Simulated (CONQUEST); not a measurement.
TiS2:

```
Ti S
1.0
     3.31847    0.00000    0.00000
     0.00000    5.53889    0.00000
     0.00000    0.00000    5.74776
Ti S
2 4
Direct
  0.00000 0.00000 0.00000
  0.50000 0.00000 0.50000
  0.00000 0.75000 0.33333
  0.50000 0.75000 0.83333
  0.00000 0.25000 0.66667
  0.50000 0.25000 0.16667
```

The cell isn't the ideal one: volume scaled by 0.92.

| Property | Result |
| --- | --- |
| Program | CONQUEST 1.3 |
| Task | relaxation of the atoms |
| Functional | OLYP |
| Potentials or basis | PseudoDojo NC PBE, SZP, grid cutoff 150 Ha |
| k mesh | 5 × 3 × 3 |
| Occupations | fermi-dirac, width 0.1 eV |
| Spin | no spin polarisation |

At the start: volume 17.61 Å³/atom.

**Question.** Where does the relaxation end?

**Answer.** Over 11 steps the energy falls by 18.6 meV/atom; space group P-3m1 (No. 164, to 0.05 Å).

Step by step:
```csv
step,energy change (eV),largest force (eV/Å)
1,0.0000,0.8972
2,-0.0316,0.7684
3,-0.0493,0.6769
4,-0.0632,0.5931
5,-0.0739,0.5239
6,-0.0822,0.4607
7,-0.0887,0.4018
8,-0.0937,0.3501
9,-0.0975,0.3081
10,-0.1115,0.0269
11,-0.1117,0.0191
```

Final structure:
```cif
data_structure
_symmetry_space_group_name_H-M 'P 1'
_symmetry_Int_Tables_number 1
_cell_length_a 3.3185
_cell_length_b 5.5389
_cell_length_c 5.7478
_cell_angle_alpha 90.000
_cell_angle_beta 90.000
_cell_angle_gamma 90.000
_cell_volume 105.65
loop_
_atom_site_label
_atom_site_type_symbol
_atom_site_fract_x
_atom_site_fract_y
_atom_site_fract_z
_atom_site_occupancy
Ti1 Ti 0.99984 0.00002 0.00044 1
Ti2 Ti 0.49990 0.00000 0.50044 1
S1 S 0.99999 0.73928 0.33304 1
S2 S 0.49999 0.73928 0.83304 1
S3 S 0.99999 0.26072 0.66701 1
S4 S 0.49999 0.26072 0.16701 1
```

Caveat: the k mesh is coarse (spacing up to 0.38 Å⁻¹), so the values aren't converged; the potentials were made for another functional, which shifts forces and pressure; the atomic basis is small; the energies along the path lack the entropy term of the smearing; the basis of atomic orbitals isn't converged, which shifts pressures, moduli and gaps.

Cost: the OLYP relaxation behind this took 4.8 min of wall time on one thread of Intel Xeon Platinum 8488C (Sapphire Rapids). The command was `Conquest`. The host was shared, so the time is rough.
